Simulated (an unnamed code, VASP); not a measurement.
# Two plane-wave programs on SnS

Contents of INCAR:

```
SYSTEM = SnS
  PREC = Accurate
  ENCUT = 520
  EDIFF = 1E-7
  ISMEAR = -1
  SIGMA = 0.05
  LREAL = .False.
  LASPH = .True.
  NELM = 100
  ALGO = Normal
  ISIF = 2
  LWAVE = .False.
  LCHARG = .False.
  GGA = PS
  NBANDS = 17
```

File KPOINTS:

```
Automatic mesh
0
Gamma
  8 8 8
  0 0 0
```

The input POSCAR:

```
SnS
1.0
    0.0000000000      2.8608060062      2.8608060062
    2.8608060062      0.0000000000      2.8608060062
    2.8608060062      2.8608060062      0.0000000000
Sn S
1 1
Direct
    0.5000000000      0.5000000000      0.5000000000
    0.0000000000      0.0000000000      0.0000000000
```

Contents of input.yaml:

```yaml
crystal:
  lattice:
    - [0.0, 2.8608060062, 2.8608060062]
    - [2.8608060062, 0.0, 2.8608060062]
    - [2.8608060062, 2.8608060062, 0.0]
  atoms:
    - { symbol: Sn, position: [0.5, 0.5, 0.5] }
    - { symbol: S, position: [0.0, 0.0, 0.0] }
hamiltonian:
  xc: pbesol
  pseudopotentials: { kind: paw }
kpoints:
  mp_grid: { grid: [8, 8, 8] }
scf:
  occupations: { method: fermi_dirac, width: 0.05 }
output:
  forces: true
  stress: true
  eigenvalues: true
  write_density: true
  write_potential: true
  elf: true
  volumetric_format: npy
```

Change from the starting cell: volume scaled by 0.96.

Alike in both runs: task single point; functional PBEsol; k mesh 8 × 8 × 8; occupations fermi-dirac, width 0.05 eV; no spin polarisation.

|  | VASP | unnamed code |
| --- | --- | --- |
| version | VASP 6.6.1 | unnamed code |
| potentials or method | VASP PAW PBE potentials, release 64 (Sn_d, S) | unnamed-code PAW |
| plane-wave cutoff (eV) | 520 | 420 |
| valence electrons in the cell | 20 | 20 |

```csv
,VASP,unnamed code,unnamed code less VASP
gap on the k mesh at the Fermi level (eV),0.71,0.71,0.000
least direct gap on the mesh (eV),0.83,0.83,-0.001
pressure (GPa),0.6,0.6,0.00
```

Caveats: spin-orbit coupling is left out, which moves the levels of the heavy elements; the PAW data sets were made with another functional, which shifts forces and pressure a little (VASP); the PAW data sets come from PBE, with cores solved anew for the run's functional, which leaves a small shift of forces and pressure (unnamed code). A k mesh can miss the band edges.

Run times:

- unnamed code: 2 s of wall time on 1 thread of an Intel Xeon at 2.3 GHz, started by `dft run input.yaml --threads 1 --pin off --max-ram 3584MiB --backend cpu --events-out ev --progress --plain --runs-dir out`.

Each run was timed once on a host shared with other jobs, which can slow it. A run may also have computed things that aren't shown. The unnamed code was a development build. These times show the scale of the cost.
